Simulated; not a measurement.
Input and command of a plane-wave DFT calculation:

```yaml
crystal:
  lattice:
    - [0.0, -7.2854831037, 6.905050051]
    - [6.3094134466, 3.6427415518, 6.905050051]
    - [-6.3094134466, 3.6427415518, 6.905050051]
  atoms:
    - { symbol: In, position: [0.7050389787, 0.3661767746, 0.3686094508] }
    - { symbol: In, position: [0.3858250981, 0.3950543452, 0.7232688265] }
    - { symbol: In, position: [0.7281547736, 0.7232565176, 0.0536744799] }
    - { symbol: In, position: [0.0575054876, 0.3942639561, 0.0526435538] }
    - { symbol: In, position: [0.3857754022, 0.7226034239, 0.3956873774] }
    - { symbol: In, position: [0.7281775028, 0.05304963, 0.7239203496] }
    - { symbol: In, position: [0.0609038454, 0.7252765648, 0.7258737244] }
    - { symbol: In, position: [0.3905426713, 0.0569852675, 0.0576552712] }
    - { symbol: In, position: [0.0575027546, 0.0519673728, 0.394930125] }
    - { symbol: In, position: [0.4416585787, 0.1088510485, 0.4467768196] }
    - { symbol: In, position: [0.111186002, 0.1133910826, 0.7779892713] }
    - { symbol: In, position: [0.4416544256, 0.4461313707, 0.1094695633] }
    - { symbol: In, position: [0.7796934872, 0.1080855005, 0.108768198] }
    - { symbol: In, position: [0.0714031763, 0.4538156867, 0.4574536046] }
    - { symbol: In, position: [0.4460221013, 0.7785377169, 0.7792218468] }
    - { symbol: In, position: [0.7873948908, 0.4594468062, 0.7476146191] }
    - { symbol: In, position: [0.1111333238, 0.7772590887, 0.1141181239] }
    - { symbol: In, position: [0.7849979722, 0.7452395426, 0.4608132288] }
    - { symbol: P, position: [0.5202340891, 0.514877589, 0.8436270685] }
    - { symbol: P, position: [0.8473203257, 0.8417699891, 0.1901479796] }
    - { symbol: P, position: [0.1763046408, 0.5138155689, 0.1882520459] }
    - { symbol: P, position: [0.5200145097, 0.843049564, 0.5155783764] }
    - { symbol: P, position: [0.8473828814, 0.189486398, 0.8424645373] }
    - { symbol: P, position: [0.1830706111, 0.8504342158, 0.8511630554] }
    - { symbol: P, position: [0.5158101429, 0.1821803071, 0.1828211671] }
    - { symbol: P, position: [0.176358921, 0.1874528273, 0.5145682687] }
    - { symbol: P, position: [0.5674370224, 0.2338627593, 0.5756297805] }
    - { symbol: P, position: [0.2378214311, 0.237131036, 0.903949098] }
    - { symbol: P, position: [0.5674214487, 0.5749732012, 0.234500923] }
    - { symbol: P, position: [0.9095299134, 0.2328456504, 0.2335071493] }
    - { symbol: P, position: [0.2301014771, 0.5682029845, 0.5688871154] }
    - { symbol: P, position: [0.5713009627, 0.9040762063, 0.9046954091] }
    - { symbol: P, position: [0.9035634299, 0.5700602681, 0.8977282297] }
    - { symbol: P, position: [0.2377862146, 0.9032991036, 0.237766187] }
    - { symbol: P, position: [0.9035024681, 0.897105464, 0.5706870178] }
  host:
    lattice:
      - [4.2062756311, 0.0, 0.0]
      - [-2.1031378155, 3.6427415518, 0.0]
      - [0.0, 0.0, 6.905050051]
    atoms:
      - { symbol: In, position: [0.6666666667, 0.3333333333, 0.5001684391] }
      - { symbol: In, position: [0.3333333333, 0.6666666667, 0.0001684391] }
      - { symbol: P, position: [0.6666666667, 0.3333333333, 0.8748325609] }
      - { symbol: P, position: [0.3333333333, 0.6666666667, 0.3748325609] }
total_charge: 1
basis:
  ecutwfc: 420
  xc_grid: 2
kpoints:
  mp_grid: { grid: [2, 2, 2], shift: [0.5, 0.5, 0.5] }
hamiltonian:
  xc: pbe
scf:
  occupations: { method: gaussian, width: 0.01 }
output:
  forces: true
  stress: false
  eigenvalues: true
  charged_corrections:
    defect_position: [0.84716641, 0.51383308, 0.51383308]
    epsilon: [[13.8954, 0.0, 0.0], [0.0, 13.8954, 0.0], [0.0, 0.0, 14.9064]]
  write_density: true
  write_potential: true
  elf: true
  volumetric_format: npy
relax:
  adjacent_minimum: "off"
  f_tol: 0.025
  max_steps: 45
```

```bash
dft run input.yaml --threads 4 --pin off --max-ram 10240MiB --backend cpu --events-out ev --progress --plain --runs-dir out
```

Processor: AMD EPYC 9R45 96-Core Processor (Zen 5), 4 threads, on a host shared with other jobs.

Question: Estimate time, memory and problem size.

Answer: About 3.7 min on 4 threads of AMD EPYC 9R45 96-Core Processor (Zen 5), with other jobs on the host, peak memory 3.4 GiB. It solves 194 bands at 4 k points (the mesh reduced by symmetry) with about 18581 plane waves, in 128 SCF iterations over 20 ionic steps.
